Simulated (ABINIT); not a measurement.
MgBr2:

```
Br Mg
1.0
     3.81000    0.00000    0.00000
    -1.90500    3.29956    0.00000
     0.00000    0.00000    6.26000
Br Mg
2 1
Direct
  0.66667 0.33333 0.75000
  0.33333 0.66667 0.25000
  0.00000 0.00000 0.00000
```

```yaml
Program: ABINIT 10.8.3 (patched build)
Task: single point
Functional: PBEsol
Potentials_or_basis: PseudoDojo NC SR PBEsol v0.4.1 standard
Cutoff: 1143 eV
k_mesh: 8 × 8 × 5
Occupations: fermi-dirac, width 0.05 eV
Spin: no spin polarisation
```

On this cell: pressure -0.9 GPa; largest force 0.397 eV/Å; band gap on the k mesh 4.12 eV, direct.

The same run follows on a disturbed copy (atoms moved at random, drawn with an rms of 0.05 Å):

```
CELL_PARAMETERS angstrom
3.81000 0.00000 0.00000
-1.90500 3.29956 0.00000
0.00000 0.00000 6.26000
ATOMIC_POSITIONS crystal
Br 0.65492 0.32592 0.75235
Br 0.32416 0.66408 0.25718
Mg 0.00177 0.00699 0.99622
```

Q: What changes?

A: The energy moves by +8.6 meV/atom; pressure -1.1 GPa; largest force 0.655 eV/Å; band gap on the k mesh 4.02 eV, direct.

Forces on the atoms (eV/Å):
```
Br   0.043  0.078  0.295
Br   0.021  0.028 -0.654
Mg  -0.064 -0.106  0.359
```

Stress tensor (GPa, compression positive):
```
-0.68  0.04 -0.07
 0.04 -0.78 -0.13
-0.07 -0.13 -1.98
```

Caveats: an odd mesh through Γ misses points on the zone boundary, where band edges often lie; the cell's inner coordinates are idealised or old, which leaves forces on the atoms; this functional lacks dispersion, which binds the layers, so the pressure and a relaxed spacing across them are unreliable (some runs).

Of two timed runs behind this (PBEsol single point; inputs of 3 atoms), the shorter needed 27 s of wall time and the longer 1.8 min, on 4 MPI ranks of Intel Xeon 6975P-C (Granite Rapids). Launch command: `mpirun --bind-to none -np 4 abinit run.abi > log 2>&1`. The hosts were shared, so the times are rough.
